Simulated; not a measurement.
## Li3TaO4: random displacements

Level of theory: DFT PBEsol, scalar-relativistic, plane waves, PAW. The runs took a 420 eV cutoff, a Γ-centred 10×10×10 mesh and Gaussian smearing (0.05 eV). Spin–orbit coupling is left out, which matters for the heavy elements here. No spin polarisation. Energies are free energies at this smearing, counted from the undisturbed cell; pressure is positive in compression.

Zero of the scan (as given, not relaxed at this level, and it needn't be the usual structure):

```yaml
crystal:
  lattice:
    - [-2.06480, 2.06480, 4.35898]
    - [2.06480, -2.06480, 4.35898]
    - [2.06480, 2.06480, -4.35898]
  atoms:
    - { symbol: Li, position: [0.50000, 0.50000, 0.00000] }
    - { symbol: Li, position: [0.25000, 0.75000, 0.50000] }
    - { symbol: Li, position: [0.75000, 0.25000, 0.50000] }
    - { symbol: Ta, position: [0.00000, 0.00000, 0.00000] }
    - { symbol: O, position: [0.00000, 0.50000, 0.50000] }
    - { symbol: O, position: [0.77786, 0.77786, 0.00000] }
    - { symbol: O, position: [0.50000, 0.00000, 0.50000] }
    - { symbol: O, position: [0.22214, 0.22214, 0.00000] }
```

The atoms are displaced (Å, in the unstrained cell):

| atom | ux | uy | uz |
| --- | --- | --- | --- |
| Li1 | 0.135 | 0.042 | 0.073 |
| Li2 | -0.264 | 0.000 | 0.107 |
| Li3 | 0.130 | -0.064 | 0.000 |
| Ta4 | -0.018 | -0.085 | -0.320 |
| O5 | 0.298 | 0.100 | 0.042 |
| O6 | 0.051 | 0.317 | 0.053 |
| O7 | -0.082 | -0.191 | -0.009 |
| O8 | -0.249 | -0.118 | 0.054 |

Strain (Voigt, engineering shear): (0.0857, -0.0423, 0.0027, -0.0859, 0.0213, 0.0467).

Q: What are the energy change, the stress and the forces?

A: ΔE = 554.5 meV/atom; stress (xx, yy, zz, yz, xz, xy; compression positive) (-9.72, 14.42, 25.61, 3.34, 4.92, -0.26) GPa; gap on the mesh 1.17 eV.
```
atom Fx (eV/Å) Fy Fz
 Li1       0.06  -0.13  -0.05
 Li2       0.29  -0.08  -1.49
 Li3      -0.79   0.32  -0.40
 Ta4      -0.99  -2.69  12.34
  O5      -1.66  -1.16  -1.37
  O6      -0.30  -1.21  -9.51
  O7       1.20   3.65   0.56
  O8       2.19   1.30  -0.08
```

Cost: 1 run of about 1.5 core-minutes, on Arm Neoverse V2 (shared hosts).